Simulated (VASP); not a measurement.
YSb:

```
Y Sb
1.0
     0.00000    3.09500    3.09500
     3.09500    0.00000    3.09500
     3.09500    3.09500    0.00000
Y Sb
1 1
Direct
  0.50000 0.50000 0.50000
  0.00000 0.00000 0.00000
```

```yaml
Program: VASP 6.6.1
Task: relaxation of cell and atoms
Functional: PBEsol
Potentials_or_basis: VASP PAW PBE potentials, release 64 (Y_sv, Sb)
Cutoff: 600 eV
k_mesh: 10 × 10 × 10
Occupations: methfessel-paxton, width 0.1 eV
Spin: no spin polarisation
```

At the start: pressure -2.1 GPa; volume 29.65 Å³/atom.

Question: How do energy, volume and symmetry change on relaxing?

Answer: Over 3 steps the energy falls by 6.9 meV/atom and the volume is 28.63 Å³/atom (-3.4 %); space group Fm-3m (No. 225, to 0.05 Å).

Step by step:
| step | energy change (eV) | largest force (eV/Å) | pressure (GPa) | volume (Å³) |
| --- | --- | --- | --- | --- |
| 1 | 0.0000 | 0.0000 | -2.11 | 59.29 |
| 2 | -0.0081 | 0.0000 | 1.50 | 56.01 |
| 3 | -0.0139 | 0.0000 | 0.01 | 57.26 |

Final structure:
```cif
data_structure
_symmetry_space_group_name_H-M 'P 1'
_symmetry_Int_Tables_number 1
_cell_length_a 4.3263
_cell_length_b 4.3263
_cell_length_c 4.3263
_cell_angle_alpha 60.000
_cell_angle_beta 60.000
_cell_angle_gamma 60.000
_cell_volume 57.26
loop_
_atom_site_label
_atom_site_type_symbol
_atom_site_fract_x
_atom_site_fract_y
_atom_site_fract_z
_atom_site_occupancy
Y1 Y 0.50000 0.50000 0.50000 1
Sb1 Sb 0.00000 0.00000 0.00000 1
```

Caveat: the PAW data sets were made with another functional, which shifts forces and pressure a little.

Time and hardware: the PBEsol cell relaxation behind this (2 atoms in its input) took 24 s (wall time) on 4 MPI ranks of AMD EPYC 9R45 (Zen 5). Command: `mpirun -np 4 vasp_std > vasp.out`. The host was shared, so the time is rough.
